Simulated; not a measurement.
These are results of DFT PBE, scalar-relativistic, plane waves, PAW, not measurements. Cutoff 420 eV, Γ-centred meshes of about 0.25 Å⁻¹ or finer for metals and 0.3 Å⁻¹ for insulators (2π included), Gaussian smearing. No spin polarisation. Cell and atoms relax within the symmetry of the start, first on a coarse mesh.

One candidate of a structure search for CaAl2Ge2 was built on the sites of a database cell of PrB2Ru2 (Fddd), with a guessed size:

```cif
data_structure
_symmetry_space_group_name_H-M 'P 1'
_symmetry_Int_Tables_number 1
_cell_length_a 7.4233
_cell_length_b 6.5354
_cell_length_c 6.1378
_cell_angle_alpha 71.634
_cell_angle_beta 56.672
_cell_angle_gamma 51.694
_cell_volume 195.09
loop_
_atom_site_label
_atom_site_type_symbol
_atom_site_fract_x
_atom_site_fract_y
_atom_site_fract_z
_atom_site_occupancy
Ca1 Ca 0.00000 0.00000 0.00000 1
Ca2 Ca 0.25000 0.25000 0.25000 1
Al1 Al 0.68064 0.31936 0.68064 1
Al2 Al 0.31936 0.68064 0.31936 1
Al3 Al 0.93064 0.56936 0.93064 1
Al4 Al 0.56936 0.93064 0.56936 1
Ge1 Ge 0.61346 0.61346 0.88654 1
Ge2 Ge 0.63654 0.63654 0.36346 1
Ge3 Ge 0.36346 0.36346 0.63654 1
Ge4 Ge 0.88654 0.88654 0.61346 1
```

**Question.** What does it relax into?

**Answer.** It goes from Fddd at 19.5 Å³/atom to Fddd at 22.8 Å³/atom. Conventional cell: a = 8.885 Å, b = 9.937 Å, c = 10.320 Å. Ca has 2 Ge at 3.01 Å, 4 Ge at 3.36 Å and 6 Al at 3.57 Å; Al is surrounded by 4 Ge at 2.51–2.57 Å, 1 Al at 2.80 Å, 2 Al at 3.42 Å and 3 Ca at 3.57 Å; around Ge lie 4 Al at 2.51–2.57 Å, 1 Ca at 3.01 Å and 2 Ca at 3.36 Å.

Space group Fddd:1 (No. 70). a = 8.885 Å, b = 9.937 Å, c = 10.320 Å, α = 90.00°, β = 90.00°, γ = 90.00°
```
atom  site  symmetry       x       y       z
  Ca    8a       222  0.0000  0.0000  0.0000
  Al   16f       .2. 0.5000  0.1407  0.0000
  Ge   16g       ..2  0.7500  0.2500  0.0414
```

**Question.** Compare it with the best structure found for CaAl2Ge2 at this level.

**Answer.** It lies 92 meV/atom above the lowest cell, into which a measured cell (COD) also relaxes. Space group P-3m1 (No. 164), trigonal, a = 4.205 Å, c = 7.160 Å. Ca has 6 Ge at 3.05 Å; around Al lie 4 Ge at 2.56–2.64 Å and 3 Al at 3.04 Å; Ge has 4 Al at 2.56–2.64 Å and 3 Ca at 3.05 Å. Counting Ge atoms around Al and Ca (those within 1.25 times the shortest such distance or 1.15 times the sum of covalent radii, 1.27 where that leaves under three; a plus sign parts nearer from farther groups), the guess's end has Ca 2+4, Al 4 and the lowest cell has Ca 6, Al 4. The lowest cell has 21.9 Å³/atom and no gap on its mesh; the guess's end has none either. The guess's end came back after random moves of its atoms, so it may be a metastable form.

Forms with larger cells weren't tried and may lie lower. Some candidate types were left out of the draw beforehand, so a known form may be missing.

Timing: 5 of the runs behind this (PBE cell relaxation; inputs of 5 to 10 atoms) took 26 to 69 s of wall time each (median 31 s), on one thread of Intel Xeon 6975P-C (Granite Rapids). Launch command: `dft run input.yaml --threads 1 --pin off --max-ram 2560MiB --backend cpu --events-out ev --progress --plain --runs-dir out`. The hosts were shared with other jobs. The program was a development build.
